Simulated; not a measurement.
Zn3Si4As8: nudged elastic band, vacancy jump

The calculation used an electronic-structure code, DFT PBE, scalar-relativistic, plane waves, PAW. Settings: plane waves to 420 eV, k-mesh 4×4×4 (Γ-centred), Gaussian smearing 0.05 eV. No spin polarisation.

1 inner image(s), climbing default, force tolerance 0.05 eV/Å, at most 60 iterations, fixed cell. The cell carries a charge of -2 e on a uniform background, with no finite-size correction, so the barrier is rough in so small a cell.

It took 9.6 min on 4 threads of Arm Neoverse V2, on a shared host, peak memory 2.4 GiB.

Command:
```bash
dft run input.yaml --threads 4 --pin off --max-ram 9216MiB --backend cpu --events-out ev --progress --plain --runs-dir out
```

Input:
```yaml
crystal:
  lattice:
    - [-2.8341815326, -2.8341815326, 5.5226722268]
    - [-2.8341815326, -2.8341815326, -5.5226722268]
    - [5.6683630652, -5.6683630652, 0.0]
  atoms:
    - { symbol: Zn, position: [0.4994041725, 0.5005958275, 0.5] }
    - { symbol: Zn, position: [0.5102185127, 1.0104115038, 0.2348495813] }
    - { symbol: Zn, position: [-0.0104115038, 0.4897814873, 0.7651504187] }
    - { symbol: Si, position: [-0.0086898696, 0.0086898696, 0.5] }
    - { symbol: Si, position: [0.50857039, 0.49142961, 0.0] }
    - { symbol: Si, position: [0.5088467057, 0.0086781712, 0.7512206891] }
    - { symbol: Si, position: [-0.0086781712, 0.4911532943, 0.2487793109] }
    - { symbol: As, position: [0.885699358, 0.6336959459, 0.4979555588] }
    - { symbol: As, position: [0.3529597541, 0.1259930528, 0.9835594541] }
    - { symbol: As, position: [0.8763031996, 0.1017156346, 0.7619285135] }
    - { symbol: As, position: [0.3662304172, 0.6190483321, 0.239728171] }
    - { symbol: As, position: [0.8982843654, 0.1236968004, 0.2380714865] }
    - { symbol: As, position: [0.3809516679, 0.6337695828, 0.760271829] }
    - { symbol: As, position: [0.3663040541, 0.114300642, 0.5020444412] }
    - { symbol: As, position: [0.8740069472, 0.6470402459, 0.0164405459] }
total_charge: -2
basis:
  ecutwfc: 420
kpoints:
  mp_grid: { grid: [4, 4, 4] }
hamiltonian:
  xc: pbe
scf:
  occupations: { method: gaussian, width: 0.05 }
output:
  forces: true
neb:
  images: 1
  f_tol: 0.05
  max_iterations: 60
  order_check: false
  final_atoms:
    - { symbol: Zn, position: [0.4895884981, 0.4897815143, 0.4848495787] }
    - { symbol: Zn, position: [0.0102184857, 1.0104115019, 0.0151504213] }
    - { symbol: Zn, position: [-0.0005958163, 0.5005958163, 0.75] }
    - { symbol: Si, position: [0.0088466826, 0.0086781544, 0.4987793051] }
    - { symbol: Si, position: [0.4913218456, 0.4911533174, 0.0012206949] }
    - { symbol: Si, position: [0.4913101031, 0.0086898969, 0.75] }
    - { symbol: Si, position: [0.0085704316, 0.4914295684, 0.25] }
    - { symbol: As, position: [0.8809516687, 0.6337695429, 0.4897281528] }
    - { symbol: As, position: [0.3982843587, 0.1236968139, 1.0119285324] }
    - { symbol: As, position: [0.866304024, 0.1143006277, 0.7479555422] }
    - { symbol: As, position: [0.3740069726, 0.6470402698, 0.233559449] }
    - { symbol: As, position: [0.8529597302, 0.1259930274, 0.266440551] }
    - { symbol: As, position: [0.3856993723, 0.633695976, 0.7520444578] }
    - { symbol: As, position: [0.3763031861, 0.1017156413, 0.4880714676] }
    - { symbol: As, position: [0.8662304571, 0.6190483313, 0.0102718472] }
```

Output (its end):
```
...
    - [5.6683630652, -5.6683630652, 0.0]
  atoms:
    - { symbol: Zn, position: [0.5001623633374878, 0.498841510935264, 0.48899863831542945] }
    - { symbol: Zn, position: [0.1626118259194781, 0.9696699593638599, 0.15590315419044368] }
    - { symbol: Zn, position: [0.009361782786525663, 0.48758219591394414, 0.7629713044027946] }
    - { symbol: Si, position: [0.005728377867814441, 0.004492049879016522, 0.5194670624608596] }
    - { symbol: Si, position: [0.5159638110679599, 0.5163419378235659, 0.0008172196575310653] }
    - { symbol: Si, position: [0.5188310604592437, 0.01881968393773048, 0.7255487193528392] }
    - { symbol: Si, position: [0.01044302946468667, 0.4730012665096751, 0.2618024117287316] }
    - { symbol: As, position: [0.8897218666068237, 0.623880183724738, 0.5033968203216663] }
    - { symbol: As, position: [0.3469855555865359, 0.17034012349189098, 0.9232538157071946] }
    - { symbol: As, position: [0.8814326253910818, 0.10121353108494097, 0.7763852463021217] }
    - { symbol: As, position: [0.37295678530016674, 0.6508194610026576, 0.235777976183036] }
    - { symbol: As, position: [0.8768580262145755, 0.10359079670521792, 0.26879903514316733] }
    - { symbol: As, position: [0.3964845419702271, 0.6481225658735025, 0.7529926231130519] }
    - { symbol: As, position: [0.3695771753939273, 0.10878722886139744, 0.47220237082034067] }
    - { symbol: As, position: [0.8928811725834651, 0.624497504942598, 0.02668360230079131] }
```

Self-consistency was reached.

Final band:

```csv
image,s (Å),ΔE (eV)
0,0.000,0.000
1,2.501,0.945
2,4.396,0.000
```

Highest image over the start 0.945 eV, over the end 0.945 eV. The order of the saddle wasn't checked, and a path that keeps a symmetry can read too high.

By iteration:

```csv
iteration,largest band force component (eV/Å),highest image (eV)
1,81.467,21.836
2,21.164,5.503
3,12.293,3.380
4,4.882,1.866
5,2.125,1.435
6,1.641,1.279
7,1.269,1.150
8,0.457,1.037
9,0.223,0.967
10,0.103,0.951
11,0.034,0.946
12,0.036,0.945
```

Images of the last band (Å, true forces in eV/Å):

```xyz
15
Lattice="-2.834 -2.834 5.523 -2.834 -2.834 -5.523 5.668 -5.668 0.000" Properties=species:S:1:pos:R:3:forces:R:3 pbc="T T T" image=0 dE_eV=0.0000
Zn    0.000   -5.668   -0.007    0.000    0.000    0.004
Zn   -2.979   -5.641   -2.762    0.001    0.006   -0.005
Zn    2.979   -5.696   -2.762   -0.001   -0.006   -0.005
Si    2.834   -2.834   -0.096    0.000    0.000    0.005
Si   -2.834   -2.834    0.095    0.000    0.000    0.004
Si    2.791   -5.725    2.762    0.002    0.006   -0.009
Si    0.043   -2.778   -2.760   -0.002   -0.006   -0.009
As   -1.484   -7.129    1.392    0.009    0.010    0.002
As    4.218   -6.933    1.253    0.007    0.004    0.006
As    1.547   -7.091    4.278   -0.006    0.002   -0.001
As   -1.434   -4.151   -1.396   -0.005    0.010    0.000
As   -1.547   -4.246    4.278    0.006   -0.002   -0.001
As    1.434   -7.185   -1.396    0.005   -0.010    0.000
As    1.484   -4.208    1.392   -0.009   -0.010    0.002
As   -4.218   -4.404    1.253   -0.007   -0.004    0.006
15
Lattice="-2.834 -2.834 5.523 -2.834 -2.834 -5.523 5.668 -5.668 0.000" Properties=species:S:1:pos:R:3:forces:R:3 pbc="T T T" image=1 dE_eV=0.9449
Zn   -0.060   -5.603    0.007    0.005   -0.005   -0.002
Zn   -2.325   -4.093   -4.457    0.007    0.011   -0.002
Zn    2.916   -5.733   -2.641    0.005    0.002   -0.005
Si    2.916   -2.973    0.007   -0.013    0.021   -0.008
Si   -2.921   -2.930   -0.002   -0.011   -0.036   -0.001
Si    2.589   -5.636    2.761   -0.019   -0.001   -0.003
Si    0.114   -2.854   -2.555    0.008   -0.002   -0.001
As   -1.436   -7.143    1.468    0.007   -0.001   -0.009
As    3.767   -6.700    0.976    0.015    0.026    0.008
As    1.616   -7.186    4.309    0.003   -0.010    0.002
As   -1.565   -4.238   -1.535   -0.006    0.010   -0.005
As   -1.255   -4.302    4.271    0.005   -0.008    0.015
As    1.308   -7.229   -1.390    0.001    0.006    0.012
As    1.321   -4.032    1.440    0.003   -0.021    0.003
As   -4.149   -4.452    1.482   -0.011    0.007   -0.005
15
Lattice="-2.834 -2.834 5.523 -2.834 -2.834 -5.523 5.668 -5.668 0.000" Properties=species:S:1:pos:R:3:forces:R:3 pbc="T T T" image=2 dE_eV=0.0000
Zn   -0.027   -5.524   -0.001   -0.006   -0.001   -0.005
Zn   -2.807   -2.979   -5.524    0.006    0.001   -0.005
Zn    2.834   -5.668   -2.768    0.000    0.000    0.004
Si    2.778   -2.877    0.001    0.006    0.002   -0.009
Si   -2.778   -2.791    0.001   -0.006   -0.002   -0.009
Si    2.834   -5.668    2.665    0.000    0.000    0.005
Si    0.000   -2.834   -2.667    0.000    0.000    0.004
As   -1.517   -7.069    1.365   -0.010    0.005    0.000
As    4.257   -7.215    1.516   -0.002    0.006   -0.001
As    1.460   -7.019    4.153   -0.010   -0.009    0.002
As   -1.570   -4.218   -1.508   -0.004   -0.007    0.006
As   -1.264   -4.285    4.015    0.004    0.007    0.006
As    1.374   -7.152   -1.370    0.010    0.009    0.002
As    1.412   -4.121    1.516    0.002   -0.006   -0.001
As   -4.151   -4.268    1.365    0.010   -0.005    0.000
```